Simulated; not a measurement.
SnAu: dependence on the set of potentials

Method: DFT PBE, scalar-relativistic, plane waves. The atoms stay where they are, in a cell that isn't relaxed at these levels; pressure is positive in compression. Spin–orbit coupling is left out, which matters for the gaps of heavy elements.

```
CELL_PARAMETERS angstrom
4.31400 0.00000 0.00000
-2.15700 3.73603 0.00000
0.00000 0.00000 5.51200
ATOMIC_POSITIONS crystal
Sn 0.33333 0.66667 0.25000
Sn 0.66667 0.33333 0.75000
Au 0.00000 0.00000 0.00000
Au 0.00000 0.00000 0.50000
```

* Γ-centred k-mesh: 12×12×8
* occupation rule: Gaussian smearing, 0.1 eV
* spin treatment: unpolarised

```
         set of potentials cutoff (eV) gap on mesh (eV) P (GPa)
         PAW (default set)          420             metal      6.6
          PAW (harder set)          640             metal      6.7
norm-conserving potentials         1034             metal      6.7
```

Timing: 3 timed runs behind this (PBE single point; inputs of 4 atoms) took 21 to 55 s of wall time each, on one thread of Arm Neoverse V1 or Intel Xeon 6975P-C (Granite Rapids). The hosts were shared, so the times are rough. The program was a development build.
